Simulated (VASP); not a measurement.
Here is a VASP 6.6.1 calculation.

INCAR

```
SYSTEM = ZnGeN2
ALGO = Normal
EDIFF = 1E-6
ENCUT = 520
GGA = PE
ICORELEVEL = 1
ISIF = 2
ISMEAR = 0
LASPH = .TRUE.
LCHARG = .FALSE.
LREAL = .FALSE.
LUSENCCL = .FALSE.
LWAVE = .FALSE.
NBANDS = 86
NELM = 80
PREC = Accurate
SIGMA = 0.03
```

File KPOINTS:

```
k-points
0
G
  6 4 6
  0 0 0
```

The input POSCAR:

```
ZnGeN2                                  
1.0
    5.5086618422      0.0000000000      0.0000000000
    0.0000000000      6.4945994409      0.0000000000
    0.0000000000      0.0000000000      5.2478281757
  Zn              Ge              N             
     4     4     8
Direct
     0.0842784244953358    0.6246403094908899    0.9993126641190474
     0.9157215755046643    0.3753596905091103    0.4993126641190472
     0.4157215755046642    0.1246403094908897    0.4993126641190472
     0.5842784244953357    0.8753596905091101    0.9993126641190474
     0.0763539636456793    0.1254660873557970    0.9999434420644855
     0.9236460363543207    0.8745339126442032    0.4999434420644855
     0.4236460363543207    0.6254660873557968    0.4999434420644855
     0.5763539636456793    0.3745339126442030    0.9999434420644855
     0.0658937925738692    0.1101667487423088    0.3586450908539935
     0.9341062074261308    0.8898332512576912    0.8586450908539935
     0.4341062074261308    0.6101667487423088    0.8586450908539935
     0.5658937925738692    0.3898332512576912    0.3586450908539935
     0.0981212009412459    0.6401711265583415    0.3920988029624807
     0.9018787990587541    0.3598288734416584    0.8920988029624807
     0.4018787990587541    0.1401711265583415    0.8920988029624807
     0.5981212009412459    0.8598288734416585    0.3920988029624807
```

Contents of KPOINTS_OPT:

```
explicit points
188
Reciprocal
 0.0000000000  0.0000000000  0.0000000000 1
 0.0000000000  0.0000000000  0.0357142857 1
 0.0000000000  0.0000000000  0.0714285714 1
 0.0000000000  0.0000000000  0.1071428571 1
 0.0000000000  0.0000000000  0.1428571429 1
 0.0000000000  0.0000000000  0.1785714286 1
[... 180 lines left out ...]
 0.5000000000  0.0000000000  0.0000000000 1
 0.0000000000  0.5000000000  0.0000000000 1
```

Potentials or basis: VASP PAW PBE potentials, release 64 (Zn, Ge_d, N).

Launch:

```bash
$ cat potpaw_PBE.64/Zn/POTCAR potpaw_PBE.64/Ge_d/POTCAR potpaw_PBE.64/N/POTCAR > POTCAR
$ mpirun -np 1 vasp_std > vasp.out
```

What does it give for the largest force?

0.003 eV/Å.

Estimate the band gap on the k mesh.

1.68 eV, direct.

What does it give for the pressure?

0.1 GPa.

Estimate the band gap along the path.

1.68 eV, direct.

Levels at the corners of the path, in eV from the valence-band top:
| point | band 70 | band 71 | band 72 | band 73 | band 74 | band 75 |
| --- | --- | --- | --- | --- | --- | --- |
| Γ | -0.09 | -0.06 | 0.00 | 1.68 | 4.09 | 5.01 |
| X | -0.41 | -0.35 | -0.35 | 3.84 | 3.84 | 4.28 |
| X | -0.41 | -0.35 | -0.35 | 3.84 | 3.84 | 4.28 |
| S | -0.70 | -0.70 | -0.70 | 4.23 | 4.23 | 4.23 |
| S | -0.70 | -0.70 | -0.70 | 4.23 | 4.23 | 4.23 |
| Y | -0.52 | -0.27 | -0.27 | 3.98 | 3.98 | 4.74 |
| Y | -0.52 | -0.27 | -0.27 | 3.98 | 3.98 | 4.74 |
| Γ | -0.09 | -0.06 | 0.00 | 1.68 | 4.09 | 5.01 |
| Γ | -0.09 | -0.06 | 0.00 | 1.68 | 4.09 | 5.01 |
| Z | -0.61 | -0.38 | -0.38 | 3.72 | 3.72 | 5.23 |
| Z | -0.61 | -0.38 | -0.38 | 3.72 | 3.72 | 5.23 |
| U | -0.87 | -0.47 | -0.47 | 4.66 | 4.66 | 5.14 |
| U | -0.87 | -0.47 | -0.47 | 4.66 | 4.66 | 5.14 |
| R | -0.91 | -0.77 | -0.77 | 4.75 | 4.75 | 5.05 |
| R | -0.91 | -0.77 | -0.77 | 4.75 | 4.75 | 5.05 |
| T | -0.71 | -0.67 | -0.67 | 4.58 | 4.58 | 5.08 |
| T | -0.71 | -0.67 | -0.67 | 4.58 | 4.58 | 5.08 |
| Z | -0.61 | -0.38 | -0.38 | 3.72 | 3.72 | 5.23 |
| Y | -0.52 | -0.27 | -0.27 | 3.98 | 3.98 | 4.74 |
| T | -0.71 | -0.67 | -0.67 | 4.58 | 4.58 | 5.08 |
| U | -0.87 | -0.47 | -0.47 | 4.66 | 4.66 | 5.14 |
| X | -0.41 | -0.35 | -0.35 | 3.84 | 3.84 | 4.28 |
| S | -0.70 | -0.70 | -0.70 | 4.23 | 4.23 | 4.23 |
| R | -0.91 | -0.77 | -0.77 | 4.75 | 4.75 | 5.05 |

A hybrid or GW would open this gap; PBE tends to underestimate it.

Time and hardware: the PBE band structure behind this (16 atoms in its input) took 51 min of wall time on one NVIDIA H100 GPU, with one MPI rank of AMD EPYC 7R13 (Zen 3). The host and GPU were shared, so the time is rough.
